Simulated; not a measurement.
NiO2:

```
Ni O
1.0
     2.79878    0.00000    0.00000
    -1.39939    2.42382    0.00000
     0.00000    0.00000    4.61827
Ni O
1 2
Cartesian
  0.0000 0.0000 2.3091
  0.0000 1.6159 1.3576
  1.3994 0.8079 3.2607
```

The cell comes from a database or a generator and needn't be the stable form of this composition.

Base run:

| Quantity | Value |
| --- | --- |
| Program | unnamed code |
| Functional | LDA |
| Potentials or basis | built-in PAW |
| Cutoff | 420 eV (not typed: the program's choice for these potentials) |
| k mesh | 8 × 8 × 5 |
| Occupations | fermi-dirac, width 0.05 eV |
| Spin | collinear spin, ferromagnetic start |
| Starting moments | [1.0, 0.0, 0.0] μB |

Its results: band gap on the k mesh 0.88 eV, indirect (least direct gap 1.12 eV); pressure -11.3 GPa; net moment 0.00 μB per cell; largest force 0.873 eV/Å.

Problem. After a change of settings the same cell gave: band gap on the k mesh 0.95 eV, indirect (least direct gap 1.18 eV); pressure -4.6 GPa; net moment 0.00 μB per cell; largest force 0.475 eV/Å. Which change was it?
A. functional from LDA to RPBE
B. functional from LDA to PBE
C. functional from LDA to PBEsol

Solution. C.

PBEsol binds less tightly than LDA, so the same cell stands under more pressure.

Caveats: the PAW data sets come from PBE, with cores solved anew for the run's functional, which leaves a small shift of forces and pressure; the starting moments weren't kept.

Wall-clock times with 3 atoms in the input: PBEsol band structure, 5 s; PBE band structure, 5 s; RPBE band structure, 5.3 s; LDA band structure, 6 s. They ran on 2 threads of Arm Neoverse V1. Launch command: `dft run input.yaml --threads 2 --pin off --max-ram 5632MiB --backend cpu --events-out ev --progress --plain --runs-dir out`. The times give a sense of scale, and aren't a controlled comparison. The hosts were shared, and the program was a development build.
